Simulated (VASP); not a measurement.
# ZrH (P4_2/mmc) in VASP: RPA correlation energy with PBE

Aim: the RPA correlation energy of ZrH with PBE.

Everything below comes from runs of VASP 6.6.1. Logs are shortened: lines on timing, memory, paths and dates and some standing lists are left out, and cuts for length are marked.

### Step 1. The undisturbed crystal

The structure is tetragonal, space group P4_2/mmc (No. 131). Conventional cell: a = 3.243 Å, b = 3.243 Å, c = 4.948 Å, α = 90.00°, β = 90.00°, γ = 90.00°. Zr (site symmetry mmm) is surrounded by 4 H at 2.04 Å. Around H (site symmetry -4m2) lie 4 Zr at 2.04 Å.

### Step 2. RPA correlation energy, PBE (volume scaled by 1.04)

POSCAR

```
ZrH
1.0
    3.2854649040      0.0000000000      0.0000000000
    0.0000000000      3.2854649040      0.0000000000
    0.0000000000      0.0000000000      5.0131127301
Zr H
2 2
Direct
    0.5000000000      0.0000000000      0.5000000000
    0.0000000000      0.5000000000      0.0000000000
    0.0000000000      0.0000000000      0.2500000000
    0.0000000000      0.0000000000      0.7500000000
```

INCAR.step1

```
SYSTEM = ZrH
  PREC = Accurate
  ENCUT = 400
  EDIFF = 1E-8
  ISMEAR = 0
  SIGMA = 0.05
  LREAL = .FALSE.
  LASPH = .TRUE.
  NELM = 80
  ALGO = Normal
  LWAVE = .TRUE.
  LCHARG = .FALSE.
  GGA = PE
```

INCAR.step2

```
SYSTEM = ZrH
  PREC = Accurate
  ENCUT = 400
  EDIFF = 1E-8
  ISMEAR = 0
  SIGMA = 0.05
  LREAL = .FALSE.
  LASPH = .TRUE.
  NELM = 1
  ALGO = EIGENVAL
  LWAVE = .FALSE.
  LCHARG = .FALSE.
  GGA = PE
  LHFCALC = .TRUE.
  AEXX = 1.0
  ALDAC = 0.0
  AGGAC = 0.0
  ISTART = 1
  PRECFOCK = Fast
```

INCAR.step3

```
SYSTEM = ZrH
  PREC = Accurate
  ENCUT = 400
  EDIFF = 1E-8
  ISMEAR = 0
  SIGMA = 0.05
  LREAL = .FALSE.
  LASPH = .TRUE.
  NELM = 1
  ALGO = Exact
  LWAVE = .TRUE.
  LCHARG = .FALSE.
  GGA = PE
  NBANDS = 988
  LOPTICS = .TRUE.
  ISTART = 1
```

INCAR.step4

```
SYSTEM = ZrH
  PREC = Accurate
  ENCUT = 400
  EDIFF = 1E-8
  ISMEAR = 0
  SIGMA = 0.05
  LREAL = .FALSE.
  LASPH = .TRUE.
  NELM = 80
  ALGO = ACFDT
  LWAVE = .FALSE.
  LCHARG = .FALSE.
  GGA = PE
  NBANDS = 988
  ENCUTGW = 250
  NOMEGA = 12
  ISTART = 1
  PRECFOCK = Fast
```

KPOINTS

```
Automatic mesh
0
G
  4 4 3
  0 0 0
```

Potentials or basis: VASP PAW PBE potentials, release 64 (Zr_sv_GW, H_GW).

The run is started by

```console
$ cat potpaw_PBE.64/Zr_sv_GW/POTCAR potpaw_PBE.64/H_GW/POTCAR > POTCAR
$ cp INCAR.step1 INCAR
$ mpirun -np 1 vasp_std > vasp.out
$ cp INCAR.step2 INCAR
$ mpirun -np 1 vasp_std > vasp.out
$ cp INCAR.step3 INCAR
$ mpirun -np 1 vasp_std > vasp.out
$ cp INCAR.step4 INCAR
$ mpirun -np 1 vasp_std > vasp.out
```

OUTCAR:

```text
SYSTEM = ZrH
   PREC = Accurate
   ENCUT = 400
   EDIFF = 1E-8
   ISMEAR = 0
   LREAL = .FALSE.
   LASPH = .TRUE.
   NELM = 80
   GGA = PE
   ENCUTGW = 250
   ISTART = 1
   PRECFOCK = Fast

 ion  position               nearest neighbor table
   1  0.500  0.000  0.500-
   2  0.000  0.500  0.000-
   3  0.000  0.000  0.250-
   4  0.000  0.000  0.750-

  LATTYP: Found a simple tetragonal cell.
 ALAT       =     3.2854649040
 C/A-ratio  =     1.5258457712

  Lattice vectors:

 A1 = (   3.2854649040,   0.0000000000,   0.0000000000)
 A2 = (   0.0000000000,   3.2854649040,   0.0000000000)
 A3 = (   0.0000000000,   0.0000000000,   5.0131127301)

Analysis of symmetry for initial positions (statically):
=====================================================================
 Subroutine PRICEL returns:
 Original cell was already a primitive cell.

 Routine SETGRP: Setting up the symmetry group for a
 simple tetragonal supercell.

 Subroutine GETGRP returns: Found 16 space group operations
 (whereof  8 operations were pure point group operations)
 out of a pool of 16 trial point group operations.

The static configuration has the point symmetry D_2h.
 The point group associated with its full space group is D_4h.

Analysis of symmetry for dynamics (positions and initial velocities):
=====================================================================
 Subroutine PRICEL returns:
 Original cell was already a primitive cell.

 Routine SETGRP: Setting up the symmetry group for a
 simple tetragonal supercell.

 Subroutine GETGRP returns: Found 16 space group operations
 (whereof  8 operations were pure point group operations)
 out of a pool of 16 trial point group operations.

The dynamic configuration has the point symmetry D_2h.
 The point group associated with its full space group is D_4h.

 Subroutine INISYM returns: Found 16 space group operations
 (whereof  8 operations are pure point group operations),
 and found     1 'primitive' translations

----------------------------------------------------------------------------------------

                                     Primitive cell

  volume of cell :      54.1129

  direct lattice vectors                    reciprocal lattice vectors
     3.285464904  0.000000000  0.000000000     0.304370927  0.000000000  0.000000000
     0.000000000  3.285464904  0.000000000     0.000000000  0.304370927  0.000000000
     0.000000000  0.000000000  5.013112730     0.000000000  0.000000000  0.199476863

  length of vectors
     3.285464904  3.285464904  5.013112730     0.304370927  0.304370927  0.199476863

  position of ions in fractional coordinates (direct lattice)
     0.500000000  0.000000000  0.500000000
     0.000000000  0.500000000  0.000000000
     0.000000000  0.000000000  0.250000000
     0.000000000  0.000000000  0.750000000

  ion indices of the primitive-cell ions
   primitive index   ion index
                 1           1
                 2           2
                 3           3
                 4           4

----------------------------------------------------------------------------------------

 KPOINTS: Automatic mesh

Automatic generation of k-mesh.
 Grid dimensions read from file:
 generate k-points for:    4    4    3

 Generating k-lattice:

  Cartesian coordinates                     Fractional coordinates (reciprocal lattice)
     0.076092732  0.000000000  0.000000000     0.250000000  0.000000000  0.000000000
     0.000000000  0.076092732  0.000000000     0.000000000  0.250000000  0.000000000
     0.000000000  0.000000000  0.066492288     0.000000000  0.000000000  0.333333333

  Length of vectors
     0.076092732  0.076092732  0.066492288

  Shift w.r.t. Gamma in fractional coordinates (k-lattice)
     0.000000000  0.000000000  0.000000000

 Subroutine IBZKPT returns following result:
 ===========================================

 Found     12 irreducible k-points:

 Following reciprocal coordinates:
            Coordinates               Weight
  0.000000  0.000000  0.000000      1.000000
  0.250000  0.000000  0.000000      4.000000
  0.500000  0.000000  0.000000      2.000000
  0.250000  0.250000  0.000000      4.000000
  0.500000  0.250000  0.000000      4.000000
  0.500000  0.500000  0.000000      1.000000
  0.000000  0.000000  0.333333      2.000000
  0.250000  0.000000  0.333333      8.000000
  0.500000  0.000000  0.333333      4.000000
  0.250000  0.250000  0.333333      8.000000
  0.500000  0.250000  0.333333      8.000000
  0.500000  0.500000  0.333333      2.000000
   k-points           NKPTS =     12   k-points in BZ     NKDIM =     48   number of bands    NBANDS=    988
   number of dos      NEDOS =    301   number of ions     NIONS =      4
   total plane-waves  NPLWV =  20736
   dimension x,y,z NGX =    24 NGY =   24 NGZ =   36
   dimension x,y,z NGXF=    48 NGYF=   48 NGZF=   72
   ions per type =               2   2
   NGX,Y,Z   is equivalent  to a cutoff of  12.14, 12.14, 11.94 a.u.
   NGXF,Y,Z  is equivalent  to a cutoff of  24.29, 24.29, 23.88 a.u.
 SYSTEM =  ZrH
   PREC   = accura    normal or accurate (medium, high low for compatibility)
   ISTART =      1    job   : 0-new  1-cont  2-samecut
   ICHARG =      0    charge: 1-file 2-atom 10-const
   ISPIN  =      1    spin polarized calculation?
   LNONCOLLINEAR =      F non collinear calculations
   LSORBIT =      F    spin-orbit coupling
   LASPH  =      T    aspherical Exc in radial PAW
   ENCUT  =  400.0 eV  29.40 Ry    5.42 a.u.   5.36  5.36  8.18*2*pi/ulx,y,z
   NELM   =     80;   NELMIN=  2; NELMDL=  0     # of ELM steps
   EDIFF  = 0.1E-07   stopping-criterion for ELM
   LREAL  =      F    real-space projection
   EDIFFG = 0.1E-06   stopping-criterion for IOM
   NSW    =      0    number of steps for IOM
   IBRION =     -1    ionic relax: 0-MD 1-quasi-New 2-CG
   NFREE  =      0    steps in history (QN), initial steepest desc. (CG)
   ISIF   =      0    stress and relaxation
   ISYM   =      3    0-nonsym 1-usesym 2-fastsym
   POTIM  = 0.5000    time-step for ionic-motion
   TEBEG  =    0.0;   TEEND  =   0.0 temperature during run
   PSTRESS=    0.0 pullay stress
   NELECT =      26.0000    total number of electrons
   NUPDOWN=      -1.0000    fix difference up-down
   EMIN   =  10.00;   EMAX   =-10.00  energy-range for DOS
   EFERMI =   0.00;   METHOD = LEGACY
   ISMEAR =     0;   SIGMA  =   0.05  broadening in eV -4-tet -1-fermi 0-gaus
   EFERMI_NEDOS =   21; number of points for ismear=-14 and -15
   IALGO  =     38    algorithm
   IMIX   =      4    mixing-type and parameters
     AMIX     =   0.40;   BMIX     =  1.00
     AMIX_MAG =   1.60;   BMIX_MAG =  1.00
  volume/ion in A,a.u.               =      13.53        91.29
  Fermi-wavevector in a.u.,A,eV,Ry     =   1.282229  2.423061 22.369488  1.644111
  Thomas-Fermi vector in A             =   2.414553
   LORBIT       =      0    0 simple, 1 ext, 2 COOP (PROOUT), +10 PAW based schemes
   GGA     = PE    functional components
   LHFCALC =     T    Hartree Fock is set to
   PRECFOCK=fast      Normal, Fast or Accurate (Low or Medium for compatibility)
   ENCUT4O =  -1.0   cutoff for four orbital integrals eV
   NKREDX  =     1    reduce k-point grid by
   NKREDY  =     1    reduce k-point grid by
   NKREDZ  =     1    reduce k-point grid by
   AEXX    =    1.0000 exact exchange contribution
   HFSCREEN=    0.0000 screening length (either q_TF or 0.3 A-1)
   HFSCREENC=   0.0000 screening length for correlation (either q_TF or 0.3 A-1)
   ENCUTFOCK=  -1.0 apply spherical cutoff to Coloumb kernel
   IVDW    =     0    specifies the selected vdW correction
   LEPSILON=     F    determine dielectric tensor
   LRPA    =     F    only Hartree local field effects (RPA)
   LRPAFORCE           =     F    calculate RPA forces
   ENCUTGW             = 250.0    cutoff for response function in eV
   ENCUTGWSOFT         = 200.0    soft cutoff for Coulomb kernel in GW response function in eV
   ENCUTLF             =  -1.0    cutoff for local field effects
   NELMGW              =     1    number of iterations in solving QP/BSE equation
   NELMHF              =     1    number of iterations in the inner HF iteration
   NKREDLFX            =     1    NKREDLFY  =   1   NKREDLFZ  =   1
 non-spin polarized calculation
 Gauss-broadening in eV      SIGMA  =   0.05
  energy-cutoff  :      400.00
  volume of cell :       54.11
 maximum number of plane-waves:       988
 NGX is ok and might be reduce to    24
  NGX = 12; NGY = 12; NGZ = 18
   NGX = 11   NGY = 11   NGZ = 17
 maximum number of plane-waves:       493

      cutoff energy     smooth cutoff   RPA   correlation   Hartree contr. to MP2
---------------------------------------------------------------------------------
            250.000           200.000      -39.7449385667      -83.3995138154
            238.095           190.476      -39.4308988973      -83.0494561301
            226.757           181.406      -39.1005805626      -82.6801437493
            215.959           172.768      -38.7565613523      -82.2940043755
            205.676           164.541      -38.3960203306      -81.8874149128
            195.882           156.705      -38.0223760501      -81.4638276342
            186.554           149.243      -37.6366298326      -81.0237122951
            177.670           142.136      -37.2354073285      -80.5626550473
  linear regression
  converged value                          -43.4585362719      -87.6032741802
```

It took 72 min on 1 thread of Intel Xeon 6975P-C (Granite Rapids), shared host; peak memory 1.1 GiB.

Results:

```
Band gap on the k mesh, mean-field level : none (metal or under the smearing width)
RPA correlation energy                   : -10.865 eV/atom
RPA total energy per cell                : -91.082 eV
RPA correlation energy per cell          : -43.459 eV
```

Levels at points of the mesh, in eV from the Fermi level:
```
           k point  band 9  band 10  band 11  band 12  band 13  band 14  band 15  band 16  band 17
(0.00, 0.00, 0.00)   -8.43    -3.63    -2.93    -2.83     0.01     0.62     0.62     2.14     3.14
(0.50, 0.00, 0.00)   -6.43    -5.40    -2.01    -0.76    -0.60    -0.27     1.57     1.80     2.13
(0.50, 0.50, 0.00)   -6.56    -4.10    -2.82    -2.82    -1.81     2.60     3.76     4.08     4.10
```

Caveat: the k mesh is coarse (spacing up to 0.48 Å⁻¹), so the values aren't converged; the ground state has no gap, which makes the many-body step unreliable.
